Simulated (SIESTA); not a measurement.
The system is CuO (Tenorite).

```xyz
4
Lattice="2.3418 -1.7113 0.0000 2.3418 1.7113 0.0000 -0.8500 0.0000 5.0579" Properties=species:S:1:pos:R:3 pbc="T T T"
Cu    0.7459   -0.8557    2.5289
Cu    1.1709    0.8557    0.0000
O     1.7043    0.2793    3.7934
O     2.1293   -0.2793    1.2645
```

Base run:

* Program: SIESTA 5.4.2
* Functional: BLYP
* Potentials or basis: PseudoDojo 0.4 standard (PBE files)
* Basis: DZP (energy shift 0.003 Ry; two zetas on semicore shells)
* Grid cutoff: 800 Ry
* Energy shift: 0.003 Ry
* k mesh: 10 × 10 × 5
* Occupations: fermi-dirac, width 0.05 eV
* Spin: no spin polarisation

Its results: band gap on the k mesh none (metal or under the smearing width); pressure 13.6 GPa; largest force 0.076 eV/Å.

**Question.** The run is repeated on the same cell with these changes: functional from BLYP to vdW-DF-cx. What comes out?

**Answer.** Band gap on the k mesh none (metal or under the smearing width); pressure 0.9 GPa; largest force 0.138 eV/Å.

Caveats: short orbitals over semicore shells can move pressures by several GPa; the potentials were made for another functional, which shifts forces and pressure; the basis of atomic orbitals isn't converged, which shifts pressures, moduli and gaps; the run has no spin polarisation; semilocal functionals often make such compounds metallic where correlation or magnetic order opens a gap, which also shifts bond lengths.

Wall times with 4 atoms in the input: BLYP band structure, 2.5 min; vdW-DF-cx band structure, 3.5 min. They ran on one thread of Intel Xeon at 2.5 GHz (Skylake/Cascade Lake). Launch command: `siesta < CuO.fdf > CuO.out 2>&1`. This isn't a like-for-like benchmark. The hosts were shared with other jobs, which can slow a run.
